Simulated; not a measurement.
AlRh:

```xyz
2
Lattice="2.9773 0.0000 0.0000 0.0000 2.9773 0.0000 0.0000 0.0000 2.9773" Properties=species:S:1:pos:R:3 pbc="T T T"
Rh    1.4887    1.4887    1.4887
Al    0.0000    0.0000    0.0000
```

The cell comes from a database or a generator and needn't be the stable form of this composition.

* Program: an electronic-structure code
* Task: single point
* Functional: PBE
* Potentials or basis: all-electron LAPW, scalar-relativistic
* Cutoff: 246 eV (chosen from the basis error)
* Basis error allowed: 0.001 eV/atom
* k mesh: 9 × 9 × 9
* Occupations: fermi-dirac, width 0.05 eV
* Spin: no spin polarisation

On this cell: pressure 4.9 GPa; largest force zero by symmetry; band gap on the k mesh none (metal or under the smearing width).

The same run follows on a disturbed copy (atoms moved at random, drawn with an rms of 0.05 Å):

```xyz
2
Lattice="2.9773 0.0000 0.0000 0.0000 2.9773 0.0000 0.0000 0.0000 2.9773" Properties=species:S:1:pos:R:3 pbc="T T T"
Rh    1.5615    1.5565    1.5215
Al   -0.0215    0.0190    0.0046
```

Question: What does the disturbed cell give?

Answer: The energy (extrapolated to zero smearing) moves by +20.0 meV/atom; pressure 5.8 GPa; largest force 0.736 eV/Å; band gap on the k mesh none (metal or under the smearing width).

Forces in eV/Å, atoms in the order of the input:
```
Rh  -0.628 -0.332 -0.193
Al   0.628  0.332  0.193
```

Stress tensor (GPa, compression positive):
```
5.52 0.73 0.43
0.73 5.83 0.23
0.43 0.23 5.91
```

Run times: of two timed runs behind this (PBE single point; inputs of 2 atoms), the shorter needed 6.9 s of wall time and the longer 99 s, on one thread of Arm Neoverse V2. Launch command: `dft run input.yaml --threads 1 --pin off --max-ram 3072MiB --backend cpu --events-out ev --progress --plain --runs-dir out`. The hosts were shared, so the times are rough. The program was a development build.
